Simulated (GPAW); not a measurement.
Runs of GPAW 26.7.0 on AgI. Symmetry: F-43m, No. 216, cubic system. Conventional cell: a = 6.473 Å, b = 6.473 Å, c = 6.473 Å, α = 90.00°, β = 90.00°, γ = 90.00°. Around I (site symmetry -43m) lie 4 Ag at 2.80 Å. Ag (site symmetry -43m) has 4 I at 2.80 Å as nearest neighbours. Measurements of this composition are mostly on another form, of space group No. 229.

| task | level | potentials or basis | band path | band points | gap on the mesh (eV) | pressure (GPa) | V0 of scaled cells (Å³/atom) | B0 (GPa) |
| --- | --- | --- | --- | --- | --- | --- | --- | --- |
| equation of state | PBEsol | PAW data sets generated in the run's folder for this functional, pw | - | - | - | - | 33.87 | 34 |
| band structure | LDA | the program's PAW data sets (release 1.2.1) made for this functional, pw | GXWKGLUWLK,UX | 100 | (c) | (a) | - | - |
| equation of state | LDA | the program's PAW data sets (release 1.2.1) made for this functional, pw | - | - | - | - | 32.30 | 41 |
| single point | PBEsol | PAW data sets generated in the run's folder for this functional, pw | - | - | (b) | 0.0 | - | - |

Alike in all rows: no spin polarisation; cell as given; k mesh 7 × 7 × 7; cutoff (eV) 600; smearing fermi-dirac 0.05 eV.

**Question.** Fill in the values left out.

**Answer.** (a) -1.8; (b) 1.20; (c) 1.05.

Caveats: spin-orbit coupling is left out, which moves the levels of the heavy elements (some runs).

A k mesh can miss the band edges, and the runs leave out spin-orbit coupling on Ag, I.

Wall time of the runs with 2 atoms in the input: PBEsol single point, 20 s; LDA band structure, 86 s; PBEsol equation of state, 2 min; LDA equation of state, 2.1 min. They ran on one thread of Arm Neoverse V1 or Arm Neoverse V2. Each time covers all that its run computed. The hosts were shared with other jobs.
